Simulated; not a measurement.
**GaN: the effect of functional**

GaN:

```
Ga N
1.0
     3.13702    0.00000    0.00000
    -1.56851    2.71674    0.00000
     0.00000    0.00000    5.09618
Ga N
2 2
Direct
  0.66667 0.33333 0.50000
  0.33333 0.66667 0.00000
  0.66667 0.33333 0.87500
  0.33333 0.66667 0.37500
```

The cell isn't the ideal one: volume scaled by 0.96.

Alike in all runs:

| Quantity | Value |
| --- | --- |
| Program | unnamed code |
| Task | single point |
| Potentials or basis | all-electron LAPW, scalar-relativistic |
| Cutoff | 407 eV (chosen from the basis error) |
| Basis error allowed | 0.002 eV/atom |
| k mesh | 10 × 10 × 5 |
| Occupations | fermi-dirac, width 0.05 eV |
| Spin | no spin polarisation |

```tsv
functional	gap on the mesh (eV)	pressure (GPa)	largest force (eV/Å)
LDA	?	?	?
PBEsol	2.20	9.6	0.14
r2SCAN	2.69	10.2	0.15
```

What does the run with functional LDA give?

gap on the mesh 2.26 eV; pressure 3.9 GPa; largest force 0.14 eV/Å.

Wall times with 4 atoms in the input: LDA single point, 21 s; PBEsol single point, 22 s; r2SCAN single point, 28 s. They ran on 2 threads of Arm Neoverse V2. This isn't a like-for-like benchmark. The hosts were shared with other jobs. The program was a development build.
